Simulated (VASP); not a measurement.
Set up this calculation in VASP 6.6.1, as the native input.

* Task: single point
* Functional: LDA
* Potentials or basis: VASP PAW LDA potentials, release 64 (Al, P)
* Cutoff: 520 eV
* k mesh: 9 × 9 × 4
* Occupations: gaussian, width 0.05 eV
* Spin: no spin polarisation
* Dipole correction: no
* Further INCAR settings: ALGO = Normal; EDIFF = 1e-06; NBANDS = 16

The structure of AlP lies in POSCAR:

```
AlP
1.0
    3.8055305471      0.0000000000      0.0000000000
   -1.9027652736      3.2956861286      0.0000000000
    0.0000000000      0.0000000000      6.5316864445
Al P
2 2
Direct
    0.3333333333      0.6666666667      0.0000690000
    0.6666666667      0.3333333333      0.5000690000
    0.3333333333      0.6666666667      0.3749310000
    0.6666666667      0.3333333333      0.8749310000
```

Measurements of this composition are mostly on another form, of space group No. 216.

The cell isn't the ideal one: strain -0.015 along x and y, +0.030 along z, atoms carried along.

These files were run (other wordings do the same):

INCAR

```
PREC = Accurate
ENCUT = 520
EDIFF = 1E-6
ISMEAR = 0
SIGMA = 0.05
LREAL = False
LASPH = True
NELM = 80
ALGO = Normal
ISIF = 2
LWAVE = False
LCHARG = False
GGA = CA
NBANDS = 16
```

KPOINTS

```
regular mesh
0
Gamma
  9 9 4
```

Potentials or basis: VASP PAW LDA potentials, release 64 (Al, P).

Run with:

```sh
$ cat potpaw_LDA.64/Al/POTCAR potpaw_LDA.64/P/POTCAR > POTCAR
$ mpirun -np 1 vasp_std > vasp.out
```

Results of the run:

The pressure is -1.5 GPa. The largest force is 0.338 eV/Å and the band gap on the k mesh is 1.97 eV, indirect (least direct gap 2.63 eV).

Caveat: an odd mesh through Γ misses points on the zone boundary, where band edges often lie.

Run time: 54 s on 1 thread of AMD EPYC 7R43 64-Core Processor (Zen 3) (shared host), peak memory 0.15 GiB.
